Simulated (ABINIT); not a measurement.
In2Se3:

```
In Se
1.0
     3.97541    0.00000    0.00000
     1.98610    3.44403    0.00000
     0.01644    0.02833    9.86408
In Se
2 3
Direct
  0.66685 0.66583 0.18963
  0.33315 0.33417 0.81037
  0.66656 0.66882 0.67635
  0.33344 0.33118 0.32365
  0.00000 0.00000 0.00000
```

The cell comes from a database or a generator and needn't be the stable form of this composition.

- Program: ABINIT 10.8.3 (patched build)
- Task: single point
- Functional: PBE
- Potentials or basis: JTH PAW PBE v2.0
- Cutoff: 599 eV
- k mesh: 8 × 8 × 3
- Occupations: fermi-dirac, width 0.05 eV
- Spin: no spin polarisation

On this cell: pressure 1.8 GPa; largest force 0.244 eV/Å; band gap on the k mesh 0.22 eV, indirect (least direct gap 0.56 eV).

The same run follows on a disturbed copy (atoms moved at random, drawn with an rms of 0.05 Å):

```
CELL_PARAMETERS angstrom
3.97541 0.00000 0.00000
1.98610 3.44403 0.00000
0.01644 0.02833 9.86408
ATOMIC_POSITIONS crystal
In 0.67465 0.65325 0.19312
In 0.33610 0.33264 0.81564
Se 0.67942 0.67151 0.67477
Se 0.33068 0.33284 0.32252
Se 0.01350 0.98423 0.00166
```

Task: What changes?

Result: The energy moves by +5.7 meV/atom; pressure 1.8 GPa; largest force 0.603 eV/Å; band gap on the k mesh 0.16 eV, indirect (least direct gap 0.52 eV).

Forces on the atoms (eV/Å):
```
In  -0.092  0.280 -0.426
In   0.166  0.052 -0.286
Se  -0.189 -0.044  0.135
Se   0.088 -0.247  0.543
Se   0.028 -0.040  0.034
```

Stress tensor (GPa, compression positive):
```
 2.05 -0.20  0.48
-0.20  1.62 -0.24
 0.48 -0.24  1.66
```

Caveats: spin-orbit coupling is left out, which moves the levels of the heavy elements; an odd mesh through Γ misses points on the zone boundary, where band edges often lie.

Timing: of two timed runs behind this (PBE single point; inputs of 5 atoms), the shorter needed 11 min of wall time and the longer 12 min, on one thread of Intel Xeon at 2.7 GHz. Launch command: `abinit run.abi > log 2>&1`. The hosts were shared with other jobs.
